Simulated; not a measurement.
HgTe (Coloradoite):

```
Hg Te
1.0
     0.00000    3.21450    3.21450
     3.21450    0.00000    3.21450
     3.21450    3.21450    0.00000
Hg Te
1 1
Direct
  0.00000 0.00000 0.00000
  0.75000 0.75000 0.75000
```

- Program: an electronic-structure code
- Task: relaxation of cell and atoms
- Functional: BLYP
- Potentials or basis: built-in PAW
- Cutoff: 420 eV (not typed: the program's choice for these potentials)
- k mesh: 7 × 7 × 7
- Occupations: fermi-dirac, width 0.05 eV
- Spin: no spin polarisation

At the start: volume 33.22 Å³/atom.

**Question.** How do energy, volume and symmetry change on relaxing?

**Answer.** It ends after 5 steps and the volume is 39.93 Å³/atom (+20.2 %); space group F-43m (No. 216, to 0.05 Å).

Step by step:
```
step  energy change (eV)  largest force (eV/Å)  volume (Å³)
   1              0.0000                0.0000        66.43
   2             -0.2580                0.0000        76.63
   3             -0.2683                0.0000        78.85
   4             -0.2691                0.0000        79.85
   5             -0.2714                0.0000        79.85
```

Final structure:
```
CELL_PARAMETERS angstrom
0.00000 3.41787 3.41787
3.41787 0.00000 3.41787
3.41787 3.41787 0.00000
ATOMIC_POSITIONS crystal
Hg 0.00000 0.00000 0.00000
Te 0.75000 0.75000 0.75000
```

Caveat: the volume moved by over 15 %; the plane-wave basis is chosen anew once the cell has moved, so the energies of steps on either side of that aren't comparable; the volume moved by +20 % from the deposited cell, more than functionals usually miss; the PAW data sets come from PBE, with cores solved anew for the run's functional, which leaves a small shift of forces and pressure.

The BLYP cell relaxation behind this (2 atoms in its input) took 25 s of wall time on 2 threads of Intel Xeon at 2.5 GHz (Skylake/Cascade Lake), with a peak memory of 0.42 GiB. The command was `dft run input.yaml --threads 2 --pin off --max-ram 5120MiB --backend cpu --events-out ev --progress --plain --runs-dir out`. The host was shared, and the program was a development build.
